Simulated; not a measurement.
# MgTe: strain energy, fitted

MgTe, P6_3/mmc, a = 4.234 Å, c = 6.878 Å. This isn't the usual stable structure of the compound. The program: PBE, PAW, 420 eV, Γ-centred 6×6×4 mesh on 4 atoms, Gaussian smearing 0.02 eV; no spin polarisation. Series: uniaxial strain along a, with b, c and atoms relaxed; x is the strain in per cent. y is the free energy over the unstrained cell, V0 = 26.702 Å³/atom.

| x (%) | y (meV/atom) |
| --- | --- |
| -3.0 | 4.74 |
| -2.0 | 2.04 |
| -1.0 | 0.49 |
| 0.0 | 0.00 |
| 1.0 | ? |
| 2.0 | 1.80 |
| 3.0 | 3.93 |

Fit y = c2 x² + c3 x³ to the other rows, turn c2 into a modulus, and predict the missing energy.

Least squares on the rows shown. y = 0.4814 x² − 0.01500 x³. In eV per unit strain² c2 is 4.814; this is Young's modulus along the axis (E = ½ Y V0 ε²): 2 × 4.814 × 160.2 / (26.702) = 58 GPa. At x = 1.0 the fit asked for gives 0.47 meV/atom. The run gave 0.47 meV/atom, the same to the digits shown.

Timing: 14 of the runs behind this (inputs of 4 atoms) took 2.1 to 25 s of wall time each (median 21 s), on one thread of Intel Xeon 6975P-C (Granite Rapids). The hosts were shared, so the times are rough. The program was a development build.
